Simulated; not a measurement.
**LiAlO2: a listed cell, distorted in several ways**

A set of self-consistent runs on LiAlO2 under random distortions, further strains and shifts, swapped elements, to map its energy surface near the listed cell.

Method: DFT PBEsol, scalar-relativistic, plane waves, PAW.

### 1 Starting point

Symmetry: R-3m, No. 166, trigonal system. The conventional cell has a = 2.793 Å, b = 2.793 Å, c = 14.117 Å, α = 90.00°, β = 90.00°, γ = 120.00°. Li (site symmetry -3m) is surrounded by 6 O at 2.09 Å. Around Al (site symmetry -3m) lie 6 O at 1.91 Å. O (site symmetry 3m) has 3 Al at 1.91 Å and 3 Li at 2.09 Å as nearest neighbours.

Coordinates:

```cif
data_structure
_symmetry_space_group_name_H-M 'P 1'
_symmetry_Int_Tables_number 1
_cell_length_a 4.9743
_cell_length_b 4.9743
_cell_length_c 4.9743
_cell_angle_alpha 32.612
_cell_angle_beta 32.612
_cell_angle_gamma 32.612
_cell_volume 31.80
loop_
_atom_site_label
_atom_site_type_symbol
_atom_site_fract_x
_atom_site_fract_y
_atom_site_fract_z
_atom_site_occupancy
Li1 Li 0.00000 0.00000 0.00000 1
Al1 Al 0.50000 0.50000 0.50000 1
O1 O 0.23861 0.23861 0.23861 1
O2 O 0.76139 0.76139 0.76139 1
```

The structure comes from the Materials Project (structure only).

### 2 A change within the space group

Against the listed cell: strain xx, yy, zz, yz, xz, xy = -0.4, -0.4, -1.9, +0.0, +0.0, +0.0 %; atoms moved by 0.03 Å root mean square, at most 0.04 Å.

The input, input.yaml:

```yaml
crystal:
  lattice:
    - [1.3904847488, 0.8027967441, 4.6144269673]
    - [-1.3904847488, 0.8027967441, 4.6144269673]
    - [0.0, -1.6055934881, 4.6144269673]
  atoms:
    - { symbol: Li, position: [0.0, 0.0, 0.0] }
    - { symbol: Al, position: [0.5, 0.5, 0.5] }
    - { symbol: O, position: [0.2416120595, 0.2416120595, 0.2416120595] }
    - { symbol: O, position: [0.7583879405, 0.7583879405, 0.7583879405] }
basis:
  ecutwfc: 420
kpoints:
  mp_grid: { grid: [9, 9, 9] }
hamiltonian:
  xc: pbesol
scf:
  occupations: { method: gaussian, width: 0.02 }
output:
  forces: true
  stress: true
  eigenvalues: true
  populations: true
```

Launch:

```console
$ dft run input.yaml --threads 1 --pin off --max-ram 1331MiB --backend cpu --events-out ev --progress --plain --runs-dir out
```

The log of the run (excerpt; [...] marks lines left out):

```text
Warning: RAYON_NUM_THREADS=1 ignored (pool sized by the plan → 1); use --threads N
[...]
Pseudopotentials: kind: paw
Pseudopotential: Li, paw, valence charge 3, recommended cutoff 420 eV (normal), Li.paw
Pseudopotential: Al, paw, valence charge 3, recommended cutoff 420 eV (normal), Al.paw
Pseudopotential: O, paw, valence charge 6, recommended cutoff 420 eV (normal), O.paw
Functional definition: PBEsol
[...]
Crystal: 4 atoms, lattice volume = 30.906 Å³
Basis set: ecut = 420 eV, 615 PW (Γ), FFT grids on a1−a3, a2−a3, a3, exchange–correlation on 40×40×72 points (8 copies of the dense FFT grid, shifted against one another)
Bands: 13, of which v1, the nominal top of the filled ones, is band 9 counted from 1 (8 counted from 0)
Symmetry: 12 space group operations
Space group: R-3m (ITA 166), of the structure as read, at distance tolerance 3.1e-5 Å
k-points: 85 of 729
[...]
SCF iter   1: F=—  HF=-1855.262755 eV  |F-HF|=—  |Δ(HF+E_count)|=         —  Δρ=1.61e-2  dr2=6.12e-2  ethr=1.77e-3  ⟨swp⟩=6.3  Hψ=6702  notcnv=0
[...]
SCF iter   6: F=-1855.243789 eV  HF=-1855.243789 eV  |F-HF|=2.10e-10  |Δ(HF+E_count)|=   1.06e-8  Δρ=1.84e-6  dr2=6.59e-10  ethr=2.17e-10  ⟨swp⟩=2.2  Hψ=3798  notcnv=0
[...]
SCF converged after 6 iterations
Free energy (F): -1855.243789 eV
[...]
E sigma→0 (E₀):  -1855.243789 eV
Fermi energy:    10.163254 eV
[...]
--- Forces (eV/Å), atoms counted from 1 ---
  atom   1  Li     0.00000000     0.00000000     0.00000000
  atom   2  Al    -0.00000000     0.00000000     0.00000000
  atom   3  O      0.00000000    -0.00000000    -0.47992099
  atom   4  O      0.00000000     0.00000000     0.47992099
[...]
--- Stress (GPa, compression-positive) ---
        3.895988       0.000000       0.000000
        0.000000       3.895988       0.000000
        0.000000       0.000000       4.287098
  P = ⅓ Tr σ = 4.0264 GPa (40.264 kbar)
--- Band table (eV; the first three rows and the last of 85) ---
  k-point 0: bands = ["-34.8675", "-11.8673", "-9.7687", "1.6935", "5.8776", "5.8776", "6.6986", "6.6986", "6.7504", "13.5023", "15.0613", "21.7675", "22.1898"]
[...]
--- Löwdin populations: 4 sites ---
  site symbol       q [e]
     0     Li      2.1951
     1     Al      1.8632
     2      O      6.8903
     3      O      6.8903
  spilling = 0.008948 (of n_electrons = 18.000000)
```

It took 5.5 s on 1 thread of an x86-64 CPU, shared host; peak memory 0.34 GiB.

By site:

| atom | Löwdin electrons |
| --- | --- |
| Li1 | 2.20 |
| Al2 | 1.86 |
| O3 | 6.89 |
| O4 | 6.89 |

The Löwdin counts miss 0.16 of the 18 electrons, which the atomic orbitals do not span, so they are no charges.

### 3 Changing settings: mp_grid.grid [11, 11, 11], occupations.width 0.05

Changes to input.yaml since step 2:

```diff
@@ -13,3 +13,3 @@
 kpoints:
-  mp_grid: { grid: [9, 9, 9] }
+  mp_grid: { grid: [11, 11, 11] }
 hamiltonian:
@@ -17,7 +17,6 @@
 scf:
-  occupations: { method: gaussian, width: 0.02 }
+  occupations: { method: gaussian, width: 0.05 }
 output:
   forces: true
+  eigenvalues: true
   stress: true
-  eigenvalues: true
-  populations: true
```

Launch:

```console
$ dft run input.yaml --threads 1 --pin off --max-ram 1331MiB --backend cpu --events-out ev --progress --plain --runs-dir out
```

The log of the run (excerpt; [...] marks lines left out):

```text
Warning: RAYON_NUM_THREADS=1 ignored (pool sized by the plan → 1); use --threads N
[...]
[... 5 set-up lines as earlier in the session ...]
[...]
Crystal: 4 atoms, lattice volume = 30.906 Å³
Basis set: ecut = 420 eV, 615 PW (Γ), FFT grids on a1−a3, a2−a3, a3, exchange–correlation on 40×40×72 points (8 copies of the dense FFT grid, shifted against one another)
Bands: 13, of which v1, the nominal top of the filled ones, is band 9 counted from 1 (8 counted from 0)
[... 2 set-up lines as earlier in the session ...]
k-points: 146 of 1331
[...]
SCF iter   6: F=-1855.243732 eV  HF=-1855.243732 eV  |F-HF|=1.50e-10  |Δ(HF+E_count)|=   1.20e-8  Δρ=1.78e-6  dr2=5.81e-10  ethr=2.55e-10  ⟨swp⟩=2.1  Hψ=6537  notcnv=0
[...]
SCF converged after 6 iterations
Free energy (F): -1855.243732 eV
[...]
E sigma→0 (E₀):  -1855.243732 eV
Fermi energy:    10.174633 eV
[...]
--- Forces (eV/Å), atoms counted from 1 ---
  atom   1  Li     0.00000000     0.00000000     0.00000000
  atom   2  Al     0.00000000     0.00000000     0.00000000
  atom   3  O      0.00000000    -0.00000000    -0.47992700
  atom   4  O      0.00000000     0.00000000     0.47992700
[...]
--- Stress (GPa, compression-positive) ---
        3.892159       0.000000       0.000000
        0.000000       3.892159       0.000000
        0.000000       0.000000       4.287575
  P = ⅓ Tr σ = 4.0240 GPa (40.240 kbar)
--- Band table (eV; the first three rows and the last of 146) ---
  k-point 0: bands = ["-34.8675", "-11.8674", "-9.7687", "1.6935", "5.8776", "5.8776", "6.6986", "6.6986", "6.7504", "13.5023", "15.0613", "21.7675", "22.1898"]
[...]
```

Wall time 6.8 s (1 thread of an x86-64 CPU, shared host); peak memory 0.36 GiB.

| run | ending | energy change | pressure (GPa) | gap (eV) | force (eV/Å) | cycles | time |
| --- | --- | --- | --- | --- | --- | --- | --- |
| step 2 | converged | 0 | 4.0 | 6.68 | 0.48 | 6 | 5.5 s |
| variant | converged | 0.0 meV/atom (σ→0) | 4.0 | 6.66 | 0.48 | 6 | 6.8 s |

Changing the k-point mesh and smearing moves the energy by 0.0 meV/atom (σ→0 values), and the gap on the mesh goes from 6.68 to 6.66 eV. A gap read on a mesh depends on which points the mesh holds, and a coarse mesh shifts the density too.

### 4 A random distortion, cell strained

The change: strain xx, yy, zz, yz, xz, xy = -0.8, -1.3, -1.7, -0.2, +0.1, -0.1 %; atoms moved by 0.03 Å root mean square, at most 0.05 Å.

The input, input.yaml:

```yaml
crystal:
  lattice:
    - [1.3877791844, 0.786228157, 4.6229018632]
    - [-1.3836374605, 0.7891610503, 4.6211700595]
    - [0.0046108221, -1.5995292938, 4.6261724679]
  atoms:
    - { symbol: Li, position: [0.0051993363, -0.0014023357, -0.0011151296] }
    - { symbol: Al, position: [0.4939469326, 0.4972764093, 0.5111758914] }
    - { symbol: O, position: [0.2299955222, 0.2414947469, 0.2449100421] }
    - { symbol: O, position: [0.7708575005, 0.7626304711, 0.7450284878] }
basis:
  ecutwfc: 420
kpoints:
  mp_grid: { grid: [9, 9, 9] }
hamiltonian:
  xc: pbesol
scf:
  occupations: { method: gaussian, width: 0.02 }
output:
  forces: true
  stress: true
  eigenvalues: true
```

Launch:

```console
$ dft run input.yaml --threads 1 --pin off --max-ram 1331MiB --backend cpu --events-out ev --progress --plain --runs-dir out
```

The log of the run (excerpt; [...] marks lines left out):

```text
Warning: RAYON_NUM_THREADS=1 ignored (pool sized by the plan → 1); use --threads N
[...]
[... 5 set-up lines as earlier in the session ...]
[...]
Crystal: 4 atoms, lattice volume = 30.588 Å³
Basis set: ecut = 420 eV, 601 PW (Γ), FFT grids on a1−a3, a2−a3, a2, exchange–correlation on 40×40×72 points (8 copies of the dense FFT grid, shifted against one another)
Bands: 13, of which v1, the nominal top of the filled ones, is band 9 counted from 1 (8 counted from 0)
Symmetry: 1 space group operations
Space group: P1 (ITA 1), of the structure as read, at distance tolerance 3.1e-5 Å
k-points: 365 of 729 (time reversal used)
[...]
SCF iter   6: F=-1855.215012 eV  HF=-1855.215012 eV  |F-HF|=1.91e-11  |Δ(HF+E_count)|=   4.46e-9  Δρ=1.65e-6  dr2=3.83e-10  ethr=2.04e-10  ⟨swp⟩=2.0  Hψ=16069  notcnv=0
[...]
SCF converged after 6 iterations
Free energy (F): -1855.215012 eV
[...]
E sigma→0 (E₀):  -1855.215012 eV
Fermi energy:    10.411767 eV
[...]
--- Forces (eV/Å), atoms counted from 1 ---
  atom   1  Li    -0.01928730     0.00397967     0.03183436
  atom   2  Al     0.04298986     0.40715432    -0.44773168
  atom   3  O      0.13835166     0.07206961     0.47497210
  atom   4  O     -0.16205431    -0.48320381    -0.05907368
[...]
--- Stress (GPa, compression-positive) ---
        8.037488       0.480051       1.074712
        0.480053      10.516418       2.514283
        1.074710       2.514284       9.366259
  P = ⅓ Tr σ = 9.3067 GPa (93.067 kbar)
--- Band table (eV; the first three rows and the last of 365) ---
  k-point 0: bands = ["-34.8513", "-11.9287", "-9.6913", "1.8057", "5.8957", "5.9202", "6.7367", "6.8040", "6.9371", "13.8588", "15.3931", "21.6790", "22.5154"]
[...]
```

It took 24 s on 1 thread of an x86-64 CPU, shared host; peak memory 0.48 GiB.

Sizes of the forces (eV/Å): Li1 0.04, Al2 0.61, O3 0.50, O4 0.51.

(Continued in part 2 of 2.)
